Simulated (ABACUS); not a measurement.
Runs of ABACUS 3.10.1 on TiCo3. The structure is cubic, space group Pm-3m (No. 221). The conventional cell has a = 3.571 Å, b = 3.571 Å, c = 3.571 Å, α = 90.00°, β = 90.00°, γ = 90.00°. Co (site symmetry 4/mmm) has 8 Co at 2.53 Å and 4 Ti at 2.53 Å as nearest neighbours. Ti (site symmetry m-3m) is surrounded by 12 Co at 2.53 Å. 

| spin | mixing share | symmetry key | start moments raised by | gap on the mesh (eV) | pressure (GPa) | moment (μB) |
| --- | --- | --- | --- | --- | --- | --- |
| collinear, ferromagnetic start | 0.4 | 1 | - | none | 6.2 | 2.39 |
| off | 0.7 | 1 | - | none | 1.2 | - |
| collinear, ferrimagnetic start | 0.4 | 0 | - | none | 6.2 | 2.39 |
| collinear, antiferromagnetic start | 0.4 | 0 | - | none | (a) | 0.42 |
| collinear, ferromagnetic start | 0.4 | 1 | 1.5 μB | none | 6.2 | 2.39 |

Alike in all rows: task single point; level PBE; potentials or basis PseudoDojo NC SR 0.4.1 PBE standard, DZP LCAO (the cutoffs set its grid); cell as given; k mesh 5 × 5 × 5; cutoff (eV) 1361; smearing fermi-dirac 0.05 eV.

Question: Fill in the values left out.

Answer: (a) 1.4.

Caveats: the atomic orbitals were generated for these runs and aren't a published set; the basis of atomic orbitals isn't converged, which shifts pressures, moduli and gaps.

A gap of «none» marks a metal or a gap under the smearing width.

Time and hardware: 5 timed runs behind this (PBE single point; inputs of 4 atoms) took 21 s to 1.9 min of wall time each (median 65 s), on 4 MPI ranks of Intel Xeon Platinum 8375C (Ice Lake). Launch command: `OMP_NUM_THREADS=1 mpirun -np 4 abacus > log`. The hosts were shared with other jobs.
